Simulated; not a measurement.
Least gaps of 6 solids at two levels of theory, each on its r2SCAN cell, computed with an electronic-structure code; one solid is withheld. Hybrids mostly run on coarser meshes. The set is drawn from solids with one anion, without Pb, Bi, Tl or Hg, whose band edges agree at both levels. No spin polarisation and no zero-point or thermal motion.

```csv
solid,HSE06 (eV),PBE0 (eV),"edges, HSE06"
InP (zincblende),1.36,1.96,Γ
BP (zincblende),1.96,2.66,Γ → Γ–X (0.83)
MgSiP2 (I-42d),2.00,2.67,Γ
AlP (zincblende),2.28,2.96,Γ → X
B6P (R-3m),3.22,3.91,T → L
```

Problem. Fit a straight line y = a x + b, with x the HSE06 gap and y the PBE0 gap.

Solution. n = 5, Σx = 10.820, Σy = 14.160, Σx² = 25.258, Σxy = 32.558. Then a = (nΣxy − ΣxΣy)/(nΣx² − (Σx)²) = 1.039 and b = (Σy − aΣx)/n = +0.583 eV. The standard error of a is 0.025, and the residuals are InP -0.04, BP +0.04, MgSiP2 +0.01, AlP +0.01, B6P -0.02 eV.

Problem. GaP (zincblende) has an HSE06 gap of 2.26 eV. Predict its PBE0 gap.

Solution. 1.039 × 2.26 + (0.583) = 2.93 eV; the run gives 2.93 eV. The miss, 0.00 eV, is within the scatter of the fitted rows (largest residual 0.04 eV).

Problem. Is the correction a rigid shift, or does it grow with the gap?

Solution. The slope, 1.039 ± 0.025, can't be told from one, so these rows are served by a rigid shift of +0.67 eV. The row-by-row corrections run from +0.60 to +0.70 eV.

Spin-orbit coupling is left out, which matters wherever the heavy atoms make up the band edges.

Where an edge lies off the special points, it is a point of the mesh or the k point where a search put PBE's edge or least direct gap, reused for the other functionals, whose own edges may lie a little apart.

The meshes of the hybrids are coarse, so their gaps aren't converged to the digits shown.

Cost: 34 timed runs behind this (inputs of 2 to 14 atoms) took 0.71 s to 2.6 min of wall time each (median 11 s), on 2 to 4 threads of various AMD EPYC, Arm Neoverse and Intel Xeon processors (where recorded), plus one NVIDIA H100 GPU for 7 of the runs. Some hosts were shared with other jobs. The program was a development build.
